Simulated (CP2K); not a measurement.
Crystal: MoPt.

```xyz
2
Lattice="2.8215 0.0000 0.0000 -1.4107 2.4435 0.0000 0.0000 0.0000 4.5271" Properties=species:S:1:pos:R:3 pbc="T T T"
Pt    0.0000    1.6290    2.2635
Mo    1.4107    0.8145    0.0000
```

The cell comes from a database or a generator and needn't be the stable form of this composition.

Base run:

* Program: CP2K 2026.2
* Functional: RPBE
* Potentials or basis: POTENTIAL_UZH Pt GTH-PBE-q18, Mo GTH-PBE-q14; TZVP-MOLOPT-PBE-GTH basis
* Density cutoff: 9184 eV
* k mesh: 11 × 11 × 6
* Occupations: fermi-dirac, width 0.05 eV
* Spin: no spin polarisation

Its results: band gap on the k mesh none (metal or under the smearing width); pressure 2.4 GPa.

Question: The run is repeated on the same cell with these changes: functional from RPBE to r2SCAN. What comes out?

Answer: Band gap on the k mesh none (metal or under the smearing width); pressure -5.8 GPa.

Caveats: the potentials were made for another functional, which shifts forces and pressure; the basis of atomic orbitals isn't converged, which shifts pressures, moduli and gaps.

Wall times with 2 atoms in the input: RPBE single point, 1.7 min; r2SCAN single point, 4.1 min. They ran on one thread of Intel Xeon 6975P-C (Granite Rapids). Launch command: `OMP_NUM_THREADS=1 cp2k.psmp -i mopt_scf.inp -o mopt_scf.out`. The times give a sense of scale, and aren't a controlled comparison. The hosts were shared with other jobs.
